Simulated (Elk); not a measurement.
## Fitting the PBEsol energy curve of AuIn2

It takes space group Fm-3m (No. 225, cubic). Conventional cell: a = 6.502 Å, b = 6.502 Å, c = 6.502 Å, α = 90.00°, β = 90.00°, γ = 90.00°. Around Au (site symmetry m-3m) lie 8 In at 2.82 Å. Around In (site symmetry -43m) lie 4 Au at 2.82 Å.

The cell was scaled at fixed shape and fractions and run with Elk, all-electron APW+lo, large basis; PBEsol, k mesh 7 × 7 × 7 on the cell of 3 atoms, fermi-dirac occupations of 0.05 eV, no spin polarisation, no spin-orbit coupling. Energies are those that the program minimises, any entropy of the smearing included. For a metal such a mesh isn't converged to the digits shown.

```tsv
V (Å³/atom)	energy over the lowest row (meV/atom)
21.5322	36.65
21.9903	?
22.4484	8.85
22.9065	2.49
23.3647	0.00
23.8228	1.14
24.2809	5.38
```

Fit the third-order Birch-Murnaghan form, give V0, B0 and B′, and predict the energy left open.

With y = (V0/V)^(2/3), E = E0 + (9 V0 B0/16) [(y - 1)³ B′ + (y - 1)² (6 - 4y)]. Least squares through the rows shown give V0 = 23.4359 Å³/atom, E0 = -0.02 meV, B0 = 61.80 GPa (1 eV/Å³ = 160.218 GPa) and B′ = 6.33, with a largest miss of 0.07 meV, so B0 and B′ are loose. At V = 21.9903 the form with these constants gives 20.06 meV; the run gave 20.00 meV an atom.

Time and hardware: the PBEsol equation of state behind this (3 atoms in its input) took 11 min on 4 threads of Arm Neoverse N1. Launch command: `OMP_NUM_THREADS=4 elk`. The host was shared, so the time is rough.
